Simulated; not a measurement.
Input and command of a plane-wave DFT calculation:

```yaml
crystal:
  lattice:
    - [4.3350836859, 0.1636466885, 0.112313478]
    - [0.1636466885, 4.0989292571, 0.0660522288]
    - [0.112313478, 0.0660522288, 4.1228255929]
  atoms:
    - { symbol: Zr, position: [0.0304712825, -0.0261745403, 0.0407111748] }
    - { symbol: Pb, position: [0.5475502597, 0.431893784, 0.5138466064] }
    - { symbol: O, position: [0.4607535058, 0.0115887052, -0.0133237951] }
    - { symbol: O, position: [-0.0205114375, 0.0710972974, 0.4851073299] }
    - { symbol: O, position: [-0.0182636106, 0.5115947537, -0.026341316] }
basis:
  ecutwfc: 420
kpoints:
  mp_grid: { grid: [8, 8, 8] }
hamiltonian:
  xc: pbesol
scf:
  occupations: { method: gaussian, width: 0.05 }
output:
  forces: true
  stress: true
  eigenvalues: true
```

```bash
dft run input.yaml --threads 2 --pin off --max-ram 5120MiB --backend cpu --events-out ev --progress --plain --runs-dir out
```

Processor: Intel(R) Xeon(R) Processor @ 2.50GHz (Skylake/Cascade Lake), 2 threads, on a host shared with other jobs.

Q: Estimate time, memory and problem size.

A: About 44 s on 2 threads of Intel(R) Xeon(R) Processor @ 2.50GHz (Skylake/Cascade Lake), on a shared host, peak memory 0.68 GiB. It solves 27 bands at 260 k points (the mesh reduced by symmetry) with about 1441 plane waves, in 6 SCF iterations.
